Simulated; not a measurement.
All-electron card of RbScS₂

```yaml
crystal:
  lattice:
    - [1.91495, 1.10560, 7.55200]
    - [-1.91495, 1.10560, 7.55200]
    - [0.00000, -2.21119, 7.55200]
  atoms:
    - { symbol: Rb, position: [0.00000, 0.00000, 0.00000] }
    - { symbol: Sc, position: [0.50000, 0.50000, 0.50000] }
    - { symbol: S, position: [0.22811, 0.22811, 0.22811] }
    - { symbol: S, position: [0.77189, 0.77189, 0.77189] }
```

Atom numbers follow the list: Rb1, Sc2, S3, S4.

Structure: COD 2020008, as refined from experiment and not relaxed.

All numbers are computed: DFT, PBEsol, all-electron LAPW, scalar-relativistic; DFT, PBEsol, PAW with the program's default frozen-core files, scalar-relativistic; DFT, PBEsol, all-electron PAW with datasets made for the crystal, scalar-relativistic.

For LAPW: a Γ-centred 9×9×9 k mesh, Fermi–Dirac smearing of 0.01 eV, basis error target 0.5 meV/atom, no spin polarisation. PAW takes a cutoff of 420 eV at this cell (files made with PBE, cores remade for this functional). The crystal-made all-electron datasets (AE datasets) take a cutoff of 240 eV at this cell. The runs share mesh, smearing and spin set-up. Values come from LAPW unless marked.

Spin–orbit coupling is left out, which moves gradients at and beside heavy atoms by some per cent and at worst by a factor of two.

```
Pressure at this cell                                                                                                  : -1.17 GPa
Band gap                                                                                                               : 1.64 eV, indirect from Γ to F (0.5, 0, 0.5)
Stress xx, yy, zz (compression positive)                                                                               : -1.09, -1.09, -1.34 GPa
Largest force                                                                                                          : 0.0030 Ry/bohr on S3
Smallest direct gap on the path                                                                                        : 2.43 eV
Löwdin charges (with 0.17 e of the cell spilling out of the atomic basis, so their sizes and signs hang on that basis) : Rb1 0.75, Sc2 0.88, S3 -0.74 e
Bader charges (from the PAW run)                                                                                       : Rb1 +0.76, Sc2 +1.79, S3 -1.28 e
Field gradients Vzz (crystal-made datasets)                                                                            : Rb1 -8.36 (η = 0.00), Sc2 0.55 (η = 0.00), S3 -0.36 (η = 0.00) in 10²¹ V/m²
Volume per atom                                                                                                        : 23.98 Å³
```

Cost: 3 timed runs behind this (inputs of 4 atoms) took 38 s to 1.7 min of wall time each, on one thread of Arm Neoverse V2. Launch command: `dft run input.yaml --threads 1 --pin off --max-ram 4096MiB --backend cpu --events-out ev --progress --plain --runs-dir out`. The hosts were shared with other jobs. The program was a development build.
